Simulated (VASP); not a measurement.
# CdTe: convergence, relaxation of the atoms

CdTe, P1 (no. 1), 8 atoms in the cell. PBE, relaxation of the atoms; PAW potentials Te, Cd (PBE set). VASP 6.6.1.

Wanted: energy within 1 meV/atom; two shortest distances of each atom within 0.01 Å.

POSCAR:
```
CdTe
1.0
    6.4100000000      0.0000000000      0.0000000000
    0.0000000000      6.4100000000      0.0000000000
    0.0000000000      0.0000000000      6.4100000000
Te Cd
4 4
Direct
    0.7569720000      0.7544890000      0.7509660000
    0.2391510000      0.2553940000      0.7522190000
    0.2474330000      0.7518900000      0.2513350000
    0.7564160000      0.2459160000      0.2533040000
   -0.0047230000     -0.0061520000     -0.0078160000
    0.5097090000      0.4960380000     -0.0057660000
    0.4947850000     -0.0071710000      0.4974830000
    0.0002580000      0.5095960000      0.5082760000
```

The series start from Force threshold EDIFFG (eV/Å): -0.02; Electronic threshold EDIFF (eV): 1e-6; Relaxation method: conjugate gradient, POTIM 0.5; Mixing and least electronic steps: default. Each series keeps the choices made before it, and each single choice may use up half of a tolerance.

## Force threshold EDIFFG (eV/Å)

| Force threshold EDIFFG (eV/Å) | Energy less reference (meV/atom) | Two shortest distances of each atom, largest deviation (Å) |
|---|---|---|
| -0.1 | 0.2 | 0.006 |
| -0.05 | 0.1 | 0.008 |
| -0.03 | 0.1 | 0.008 |
| -0.02 | 0.1 | 0.008 |
| -0.01 | 0.1 | 0.007 |
| -0.005 | 0.0 | 0.000 |
| -0.002 (reference) | 0.0 | 0.000 |

Chosen: -0.005, the loosest value from which every tighter one stays within half of the tolerance.

## Electronic threshold EDIFF (eV)

| Electronic threshold EDIFF (eV) | Energy less reference (meV/atom) | Two shortest distances of each atom, largest deviation (Å) | Time (s) |
|---|---|---|---|
| 0.001 | 0.1 | 0.007 | 35 |
| 0.0001 | 0.1 | 0.007 | 30 |
| 1e-5 | 0.0 | 0.001 | 62 |
| 1e-6 | 0.0 | 0.000 | 64 |
| 1e-7 (reference) | 0.0 | 0.000 | 72 |

Chosen: 1e-5.

## Relaxation method

| Relaxation method | Energy less reference (meV/atom) | Two shortest distances of each atom, largest deviation (Å) | Time (s) |
|---|---|---|---|
| conjugate gradient, POTIM 0.5 | 0.0 | 0.000 | 62 |
| conjugate gradient, POTIM 0.2 | 0.0 | 0.002 | 72 |
| conjugate gradient, POTIM 1.0 | 0.0 | 0.001 | 62 |
| quasi-Newton, POTIM 0.5 | 0.0 | 0.001 | 82 |
| quasi-Newton, POTIM 0.3, 10 steps kept | 0.0 | 0.003 | 92 |
| quasi-Newton, POTIM 0.5, at least 5 electronic steps | 0.0 | 0.001 | 94 |
| damped dynamics, POTIM 0.2, SMASS 0.4 | 0.1 | 0.004 | 78 |
| damped dynamics, POTIM 0.4, SMASS 0.8 | 0.1 | 0.004 | 77 |
| velocity quench, POTIM 0.1 | 0.1 | 0.005 | 42 |

Chosen: conjugate gradient, POTIM 0.5; no other choice that stays within half of the tolerance saves 30 % of the time.

## Mixing and least electronic steps

| Mixing and least electronic steps | Energy less reference (meV/atom) | Two shortest distances of each atom, largest deviation (Å) | Time (s) |
|---|---|---|---|
| default | 0.0 | 0.000 | 62 |
| MAXMIX 40 | 0.0 | 0.001 | 89 |
| NELMIN 4 | 0.0 | 0.001 | 90 |
| NELMIN 4, MAXMIX 40 | 0.0 | 0.001 | 65 |
| ALGO Fast | 0.1 | 0.006 | 57 |

Chosen: default.

## All choices together

| Input | Energy less reference (meV/atom) | Two shortest distances of each atom, largest deviation (Å) |
|---|---|---|
| program defaults (naive) | 0.2 | 0.008 |
| chosen settings | 0.0 | 0.001 |
| reference settings throughout | 0.0 | 0.000 |

The tolerance is met.

## The input

INCAR:
```
PREC = Normal ; ENCUT = 350
EDIFF = 1E-5 ; ISMEAR = 0
SIGMA = 0.05 ; LREAL = False
LASPH = True ; NELM = 100
ALGO = Normal ; LWAVE = False
LCHARG = False ; IBRION = 2
NSW = 150 ; ISIF = 2
EDIFFG = -0.005 ; POTIM = 0.5
KPAR = 8
```

KPOINTS:
```
k-points
0
Gamma
  3 3 3
```

Commands:
```
cat potpaw_PBE.64/Te/POTCAR potpaw_PBE.64/Cd/POTCAR > POTCAR
mpirun -np 8 vasp_std > vasp.out
```

The naive input happens to agree within the tolerance here, in 14 s.

Limits: the start was distorted on purpose (atoms moved at random), so the space group given is the start's and not the crystal's.

The chosen input took VASP 6.6.1 62 s on 8 cores (Intel Xeon Platinum 8559C (Emerald Rapids)), a shared host.

## An input that fails: ionic step far too long

What the run shows: EDDAV: Call to ZHEGV failed. Returncode = 16 2 16.

Changes against the starting input:
```
- NELM = 100
- IBRION = 2
- NSW = 150
- POTIM = 0.5
+ NELM = 60
+ IBRION = 3
+ NSW = 30
+ POTIM = 5.0
+ SMASS = 0.4
```
